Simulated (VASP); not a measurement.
Set up this calculation in VASP 6.6.1, as the native input.

- Task: single point
- Functional: RPBE
- Potentials or basis: VASP PAW PBE potentials, release 64 (Te, Ni)
- Cutoff: 520 eV
- k mesh: 8 × 8 × 5
- Occupations: gaussian, width 0.05 eV
- Spin: collinear spin, ferromagnetic start
- Starting moments: [0.0, 0.0, 1.0, 1.0] μB
- Further INCAR settings: ALGO = Normal; EDIFF = 1e-07; NBANDS = 28

The structure of NiTe (Imgreite) lies in POSCAR:

```
NiTe
1.0
    3.9570000000      0.0000000000      0.0000000000
   -1.9785000000      3.4268625228      0.0000000000
    0.0000000000      0.0000000000      5.3540000000
Te Ni
2 2
Cartesian
    1.9785000002      1.1422875075      4.0155000000
   -0.0000000002      2.2845750153      1.3385000000
    0.0000000000      0.0000000000      2.6770000000
    0.0000000000      0.0000000000      0.0000000000
```

The input as run:

INCAR

```
PREC = Accurate
ENCUT = 520
EDIFF = 1E-7
ISMEAR = 0
SIGMA = 0.05
LREAL = F
LASPH = T
NELM = 150
ALGO = Normal
ISIF = 2
LWAVE = F
LCHARG = F
ISPIN = 2
MAGMOM = 0 0 1 1
LORBIT = 11
LMAXMIX = 4
GGA = RP
NBANDS = 28
```

KPOINTS

```
Automatic mesh
0
Gamma
  8 8 5
```

Potentials or basis: VASP PAW PBE potentials, release 64 (Te, Ni).

Command:

```console
$ cat potpaw_PBE.64/Te/POTCAR potpaw_PBE.64/Ni/POTCAR > POTCAR
$ mpirun -np 1 vasp_std > vasp.out
```

It gave:

| Item | Value |
| --- | --- |
| Pressure | 5.5 GPa |
| Band gap on the k mesh | none (metal or under the smearing width) |
| Net moment | 0.00 μB per cell |
| Valence electrons inside the program's atomic spheres | Te 3.36; Ni 9.28 |

Caveat: the PAW data sets were made with another functional, which shifts forces and pressure a little.

Run time: 110 s on 1 thread of Intel(R) Xeon(R) Platinum 8488C (Sapphire Rapids) (shared host), peak memory 0.26 GiB.
